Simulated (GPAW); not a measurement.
The system is NbRu.

```xyz
2
Lattice="3.1840 0.0000 0.0000 0.0000 3.1840 0.0000 0.0000 0.0000 3.1840" Properties=species:S:1:pos:R:3 pbc="T T T"
Ru    1.5920    1.5920    1.5920
Nb    0.0000    0.0000    0.0000
```

Base run:

| Quantity | Value |
| --- | --- |
| Program | GPAW 26.7.0 |
| Functional | PBEsol |
| Potentials or basis | PAW data sets generated in the run's folder for this functional |
| Cutoff | 600 eV |
| Basis | pw |
| k mesh | 8 × 8 × 8 |
| Occupations | fermi-dirac, width 0.05 eV |
| Spin | no spin polarisation |

Its results: band gap on the k mesh none (metal or under the smearing width); pressure -10.2 GPa.

Q: The run is repeated on the same cell with these changes: occupations from fermi-dirac, width 0.05 eV to gaussian, width 0.05 eV; hubbard terms from none to Nb d U = 6.2 eV, Ru d U = 7 eV. What comes out?

A: Band gap on the k mesh none (metal or under the smearing width); pressure 1.2 GPa.

Caveats: U without spin polarisation on a metal has little footing (some runs); the U is typed as a test and isn't derived for this compound (some runs).

Not every run made on this cell is shown here.

Timing: of two timed runs behind this (inputs of 2 atoms), the shorter took 26 s of wall time and the longer 63 s, on one thread of Arm Neoverse V1. Of these: PBEsol single point, 26 s. The hosts were shared with other jobs.
